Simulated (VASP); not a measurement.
# LiBr (P1) in VASP: convergence with PREC

Aim: find how far PREC must go before the results for LiBr settle, at PBEsol. This setting moves, with any that are tied to it; all else stays.

All numbers are computed with VASP 6.6.1; they aren't measurements. Logs are shortened: lines on timing, memory, paths and dates and some standing lists are left out, and cuts for length are marked.

## Step 1: The cell of the first run

The typed cell holds 2 atoms: a = 3.890 Å, b = 3.890 Å, c = 3.890 Å, α = 60.00°, β = 60.00°, γ = 60.00°.

The cell isn't the ideal one: atoms moved at random, drawn with an rms of 0.02 Å.

## Step 2: With PREC Low

File INCAR:

```
SYSTEM = LiBr
PREC     = Low            ! precision mode
ENCUT    = 600            ! plane-wave cutoff, eV
EDIFF    = 1E-6           ! SCF threshold, eV
ISMEAR   = 0              ! smearing method
SIGMA    = 0.02           ! smearing width, eV
LREAL    = .False.        ! projectors in reciprocal space
LASPH    = .True.         ! aspherical terms in the spheres
NELM     = 80             ! most SCF steps
ALGO     = Fast           ! electronic algorithm
ISIF     = 2              ! what is computed and relaxed
LWAVE    = .False.        ! write WAVECAR
LCHARG   = .False.        ! write CHGCAR
GGA      = PS             ! functional
```

File KPOINTS:

```
Automatic mesh
0
Gamma
  6 6 6
  0 0 0
```

File POSCAR:

```
LiBr
1.0
    0.0000000000      2.7506500000      2.7506500000
    2.7506500000      0.0000000000      2.7506500000
    2.7506500000      2.7506500000      0.0000000000
Br Li
1 1
Direct
    0.5053660000      0.4960000000      0.4949620000
    0.0056760000      0.0018350000     -0.0022980000
```

Potentials or basis: VASP PAW PBE potentials, release 64 (Br_GW, Li_sv_GW).

Run with:

```bash
cat potpaw_PBE.64/Br_GW/POTCAR potpaw_PBE.64/Li_sv_GW/POTCAR > POTCAR
mpirun -np 1 vasp_std > vasp.out
```

OUTCAR:

```text
SYSTEM = LiBr
   PREC = Low
   ENCUT = 600
   EDIFF = 1E-6
   ISMEAR = 0
   LREAL = .False.
   LASPH = .True.
   NELM = 80
   ISIF = 2
   GGA = PS

 Found    112 irreducible k-points:

 Following reciprocal coordinates:
            Coordinates               Weight
  0.000000  0.000000  0.000000      1.000000
  0.166667  0.000000  0.000000      2.000000
  0.000000  0.166667  0.000000      2.000000
  0.000000  0.000000  0.166667      2.000000
  0.166667  0.166667  0.166667      2.000000
  0.333333  0.000000  0.000000      2.000000
   k-points           NKPTS =    112   k-points in BZ     NKDIM =    112   number of bands    NBANDS=      9
   number of dos      NEDOS =    301   number of ions     NIONS =      2
   total plane-waves  NPLWV =  13824
   dimension x,y,z NGX =    24 NGY =   24 NGZ =   24
   dimension x,y,z NGXF=    30 NGYF=   30 NGZF=   30
   ions per type =               1   1
   NGX,Y,Z   is equivalent  to a cutoff of  10.26, 10.26, 10.26 a.u.
   NGXF,Y,Z  is equivalent  to a cutoff of  12.82, 12.82, 12.82 a.u.
 SYSTEM =  LiBr
   PREC   = low       normal or accurate (medium, high low for compatibility)
   ISTART =      0    job   : 0-new  1-cont  2-samecut
   ICHARG =      2    charge: 1-file 2-atom 10-const
   ISPIN  =      1    spin polarized calculation?
   LNONCOLLINEAR =      F non collinear calculations
   LSORBIT =      F    spin-orbit coupling
   LASPH  =      T    aspherical Exc in radial PAW
   ENCUT  =  600.0 eV  44.10 Ry    6.64 a.u.   7.77  7.77  7.77*2*pi/ulx,y,z
   NELM   =     80;   NELMIN=  2; NELMDL= -5     # of ELM steps
   EDIFF  = 0.1E-05   stopping-criterion for ELM
   LREAL  =      F    real-space projection
   EDIFFG = 0.1E-04   stopping-criterion for IOM
   NSW    =      0    number of steps for IOM
   IBRION =     -1    ionic relax: 0-MD 1-quasi-New 2-CG
   NFREE  =      0    steps in history (QN), initial steepest desc. (CG)
   ISIF   =      2    stress and relaxation
   ISYM   =      2    0-nonsym 1-usesym 2-fastsym
   POTIM  = 0.5000    time-step for ionic-motion
   TEBEG  =    0.0;   TEEND  =   0.0 temperature during run
   PSTRESS=    0.0 pullay stress
   NELECT =      10.0000    total number of electrons
   NUPDOWN=      -1.0000    fix difference up-down
   EMIN   =  10.00;   EMAX   =-10.00  energy-range for DOS
   EFERMI =   0.00;   METHOD = LEGACY
   ISMEAR =     0;   SIGMA  =   0.02  broadening in eV -4-tet -1-fermi 0-gaus
   EFERMI_NEDOS =   21; number of points for ismear=-14 and -15
   IALGO  =     68    algorithm
   IMIX   =      4    mixing-type and parameters
     AMIX     =   0.40;   BMIX     =  1.00
     AMIX_MAG =   1.60;   BMIX_MAG =  1.00
  volume/ion in A,a.u.               =      20.81       140.44
  Fermi-wavevector in a.u.,A,eV,Ry     =   1.017723  1.923217 14.092366  1.035760
  Thomas-Fermi vector in A             =   2.151140
   LORBIT       =      0    0 simple, 1 ext, 2 COOP (PROOUT), +10 PAW based schemes
   GGA     = PS    functional components
   LHFCALC =     F    Hartree Fock is set to
   AEXX    =    0.0000 exact exchange contribution
   IVDW    =     0    specifies the selected vdW correction
   LEPSILON=     F    determine dielectric tensor
   LRPA    =     F    only Hartree local field effects (RPA)
 non-spin polarized calculation
 RMM-DIIS sequential band-by-band and
 Gauss-broadening in eV      SIGMA  =   0.02
  energy-cutoff  :      600.00
  volume of cell :       41.62
 maximum number of plane-waves:      1411
   NGX = 15   NGY = 15   NGZ = 15

 number of electron      10.0000000 magnetization

 number of electron       9.9999827 magnetization

 Free energy of the ion-electron system (eV)
  ---------------------------------------------------
  ext. energy  EPLUGINS =         0.00000000
  ---------------------------------------------------
  free energy    TOTEN  =        -8.67970187 eV

  energy without entropy =       -8.67970187  energy(sigma->0) =       -8.67970187

 E-fermi :   0.2146     XC(G=0):  -8.5814

 val. band max:        0.0128932356   @ k =   0.0000   0.0000   0.0000
 cond. band min:       4.7628955164   @ k =   0.0000   0.0000   0.0000
 fundamental gap:      4.7500022807
 Fermi energy:         0.2146175926

 k-point     1 :       0.0000    0.0000    0.0000
  band No.  band energies     occupation
      1     -43.6934      2.00000
      2     -13.4462      2.00000
      3       0.0116      2.00000
      4       0.0123      2.00000
      5       0.0129      2.00000
      6       4.7629      0.00000
      7      10.3993      0.00000
      8      10.4015      0.00000
      9      10.4046      0.00000

 k-point     2 :       0.1667    0.0000    0.0000
  band No.  band energies     occupation
      1     -43.6931      2.00000
      2     -13.3363      2.00000
      3      -0.9492      2.00000
      4      -0.0606      2.00000
      5      -0.0602      2.00000
      6       5.5585      0.00000
      7       9.4517      0.00000
      8       9.8918      0.00000
      9       9.8943      0.00000

 k-point     3 :       0.0000    0.1667    0.0000
  band No.  band energies     occupation
      1     -43.6931      2.00000
      2     -13.3363      2.00000
      3      -0.9489      2.00000
      4      -0.0611      2.00000
      5      -0.0600      2.00000
      6       5.5588      0.00000
      7       9.4510      0.00000
      8       9.8916      0.00000
      9       9.8929      0.00000

 k-point     4 :       0.0000    0.0000    0.1667
  band No.  band energies     occupation
      1     -43.6931      2.00000
      2     -13.3363      2.00000
      3      -0.9491      2.00000
      4      -0.0608      2.00000
      5      -0.0601      2.00000
      6       5.5586      0.00000
      7       9.4516      0.00000
      8       9.8919      0.00000
      9       9.8939      0.00000

 k-point     5 :       0.1667    0.1667    0.1667
  band No.  band energies     occupation
      1     -43.6931      2.00000
      2     -13.3363      2.00000
      3      -0.9487      2.00000
      4      -0.0611      2.00000
      5      -0.0605      2.00000
      6       5.5596      0.00000
      7       9.4497      0.00000
      8       9.8903      0.00000
      9       9.8922      0.00000

 k-point     6 :       0.3333    0.0000    0.0000
  band No.  band energies     occupation
      1     -43.6926      2.00000
      2     -13.0994      2.00000
      3      -2.3363      2.00000
      4      -0.1937      2.00000
      5      -0.1935      2.00000
      6       5.7118      0.00000
      7       8.5359      0.00000
      8       8.5377      0.00000
      9      10.4030      0.00000

 [... further k-points ...]

------------------------ aborting loop because EDIFF is reached ----------------------------------------

  FORCE on cell =-STRESS in cart. coord.  units (eV):
  Direction    XX          YY          ZZ          XY          YZ          ZX
  --------------------------------------------------------------------------------------
  -------------------------------------------------------------------------------------
  Total       -0.3350107     -0.3382556     -0.3365042     -0.0010366     -0.0009475     -0.0012865
  in kB      -12.8953531    -13.0202593    -12.9528419     -0.0399026     -0.0364718     -0.0495191
  external PRESSURE =     -12.9561514 kB  Pullay stress =       0.0000000 kB

 VOLUME and BASIS-vectors are now :
 -----------------------------------------------------------------------------
  energy-cutoff  :      600.00
  volume of cell :       41.62
      direct lattice vectors                 reciprocal lattice vectors
     0.000000000  2.750650000  2.750650000    -0.181775217  0.181775217  0.181775217
     2.750650000  0.000000000  2.750650000     0.181775217 -0.181775217  0.181775217
     2.750650000  2.750650000  0.000000000     0.181775217  0.181775217 -0.181775217

 POSITION                                       TOTAL-FORCE (eV/Angst)
 -----------------------------------------------------------------------------------
      2.72579      2.75155      2.75441         0.012760      0.002508      0.004530
      2.74938      2.75994      0.02066        -0.012760     -0.002508     -0.004530
 -----------------------------------------------------------------------------------
    total drift:                                0.000555      0.003486      0.008074

  FREE ENERGIE OF THE ION-ELECTRON SYSTEM (eV)
  ---------------------------------------------------
  free  energy   TOTEN  =        -8.6797018667 eV

  energy  without entropy=       -8.6797018667  energy(sigma->0) =       -8.67970187
```

OSZICAR:

```text
N       E                     dE             d eps       ncg     rms          rms(c)
DAV:   1     0.357620954986E+02    0.35762E+02   -0.40377E+03  2016   0.100E+03
DAV:   2    -0.656464060284E+01   -0.42327E+02   -0.40423E+02  2634   0.167E+02
DAV:   3    -0.867782211615E+01   -0.21132E+01   -0.21110E+01  2380   0.389E+01
DAV:   4    -0.869891208208E+01   -0.21090E-01   -0.21086E-01  2951   0.448E+00
DAV:   5    -0.869900376052E+01   -0.91678E-04   -0.91676E-04  2490   0.237E-01    0.501E+00
RMM:   6    -0.867838381212E+01    0.20620E-01   -0.25269E-02  2482   0.103E+00    0.316E+00
RMM:   7    -0.868025913124E+01   -0.18753E-02   -0.33912E-02  2543   0.123E+00    0.364E-01
RMM:   8    -0.867965865231E+01    0.60048E-03   -0.18463E-03  2563   0.410E-01    0.215E-02
RMM:   9    -0.867969866153E+01   -0.40009E-04   -0.23566E-04  2810   0.157E-01    0.110E-02
RMM:  10    -0.867970033510E+01   -0.16736E-05   -0.34277E-05  2868   0.731E-02    0.421E-03
RMM:  11    -0.867970185834E+01   -0.15232E-05   -0.62623E-06  2598   0.295E-02    0.332E-03
RMM:  12    -0.867970186671E+01   -0.83696E-08   -0.20833E-06  2255   0.163E-02
   1 F= -.86797019E+01 E0= -.86797019E+01  d E =-.631316E-48
```

Run time: 11 s. Hardware: 1 thread of AMD EPYC 9R45 (Zen 5), shared host; peak memory 0.14 GiB.

Results:

```
Free energy            : -8.6797 eV
Pressure               : -1.3 GPa
Largest force          : 0.014 eV/Å
Band gap on the k mesh : 4.75 eV, direct
```

## Step 3: With PREC Medium

Edit INCAR of step 2 so:

```diff
@@ -1,3 +1,3 @@
 SYSTEM = LiBr
-PREC     = Low            ! precision mode
+PREC     = Medium         ! precision mode
 ENCUT    = 600            ! plane-wave cutoff, eV
```

KPOINTS is that of step 2.

POSCAR is that of step 2.

Potentials or basis: VASP PAW PBE potentials, release 64 (Br_GW, Li_sv_GW).

Run with:

```bash
cat potpaw_PBE.64/Br_GW/POTCAR potpaw_PBE.64/Li_sv_GW/POTCAR > POTCAR
mpirun -np 1 vasp_std > vasp.out
```

Run time: 11 s. Hardware: 1 thread of AMD EPYC 9R45 (Zen 5), shared host; peak memory 0.15 GiB.

Results:

```
Free energy            : -8.6802 eV
Pressure               : -1.3 GPa
Largest force          : 0.016 eV/Å
Band gap on the k mesh : 4.75 eV, direct
```

## Step 4: With PREC Single

Edit INCAR of step 3 so:

```diff
@@ -1,3 +1,3 @@
 SYSTEM = LiBr
-PREC     = Medium         ! precision mode
+PREC     = Single         ! precision mode
 ENCUT    = 600            ! plane-wave cutoff, eV
```

KPOINTS is that of step 3.

POSCAR is that of step 3.

Run with:

```bash
cat potpaw_PBE.64/Br_GW/POTCAR potpaw_PBE.64/Li_sv_GW/POTCAR > POTCAR
mpirun -np 1 vasp_std > vasp.out
```

It took 18 s on 1 thread of AMD EPYC 9R45 (Zen 5), shared host; peak memory 0.14 GiB.

Results:

```
Free energy            : -8.6802 eV
Pressure               : -1.3 GPa
Largest force          : 0.017 eV/Å
Band gap on the k mesh : 4.75 eV, direct
```

## Step 5: With PREC Normal

Edit INCAR of step 4 so:

```diff
@@ -1,3 +1,3 @@
 SYSTEM = LiBr
-PREC     = Single         ! precision mode
+PREC     = Normal         ! precision mode
 ENCUT    = 600            ! plane-wave cutoff, eV
```

KPOINTS is that of step 4.

POSCAR is that of step 4.

Run with:

```bash
cat potpaw_PBE.64/Br_GW/POTCAR potpaw_PBE.64/Li_sv_GW/POTCAR > POTCAR
mpirun -np 1 vasp_std > vasp.out
```

It took 11 s on 1 thread of AMD EPYC 9R45 (Zen 5), shared host; peak memory 0.16 GiB.

Results:

```
Free energy            : -8.6801 eV
Pressure               : -1.3 GPa
Largest force          : 0.015 eV/Å
Band gap on the k mesh : 4.75 eV, direct
```

## Step 6: With PREC High

Edit INCAR of step 5 so:

```diff
@@ -1,3 +1,3 @@
 SYSTEM = LiBr
-PREC     = Normal         ! precision mode
+PREC     = High           ! precision mode
 ENCUT    = 600            ! plane-wave cutoff, eV
```

KPOINTS is that of step 5.

POSCAR is that of step 5.

Potentials or basis: VASP PAW PBE potentials, release 64 (Br_GW, Li_sv_GW).

Run with:

```bash
cat potpaw_PBE.64/Br_GW/POTCAR potpaw_PBE.64/Li_sv_GW/POTCAR > POTCAR
mpirun -np 1 vasp_std > vasp.out
```

Run time: 18 s. Hardware: 1 thread of AMD EPYC 9R45 (Zen 5), shared host; peak memory 0.17 GiB.

What came out:

* Free energy: -8.6801 eV
* Pressure: -1.3 GPa
* Largest force: 0.015 eV/Å
* Band gap on the k mesh: 4.75 eV, direct

## Step 7: With PREC Accurate

Edit INCAR of step 6 so:

```diff
@@ -1,3 +1,3 @@
 SYSTEM = LiBr
-PREC     = High           ! precision mode
+PREC     = Accurate       ! precision mode
 ENCUT    = 600            ! plane-wave cutoff, eV
```

KPOINTS is that of step 6.

POSCAR is that of step 6.

Run with:

```bash
cat potpaw_PBE.64/Br_GW/POTCAR potpaw_PBE.64/Li_sv_GW/POTCAR > POTCAR
mpirun -np 1 vasp_std > vasp.out
```

Wall time 19 s (1 thread of AMD EPYC 9R45 (Zen 5), shared host); peak memory 0.19 GiB.

The run converged. Its results:

```
Free energy            : -8.6801 eV
Pressure               : -1.3 GPa
Largest force          : 0.016 eV/Å
Band gap on the k mesh : 4.75 eV, direct
```

## Step 8: The series at a glance

| PREC | energy less the tightest run, at zero smearing (meV/atom) | largest force (eV/Å) | SCF cycles | CPU time (s) | peak memory (GiB) |
| --- | --- | --- | --- | --- | --- |
| Low | 0.21 | 0.014 | 12 | 11 | 0.14 |
| Medium | -0.04 | 0.016 | 12 | 10 | 0.15 |
| Single | -0.05 | 0.017 | 12 | 18 | 0.14 |
| Normal | 0.00 | 0.015 | 12 | 11 | 0.16 |
| High | -0.01 | 0.015 | 12 | 18 | 0.17 |
| Accurate | 0.00 | 0.016 | 12 | 19 | 0.19 |

Against the tightest run, the energy stays within 1 meV/atom from Low on; the largest force stays within 0.005 eV/Å from Low on. The tightest run that finished is the yardstick and may itself not be fully converged.

Caveats: the PAW data sets were made with another functional, which shifts forces and pressure a little.
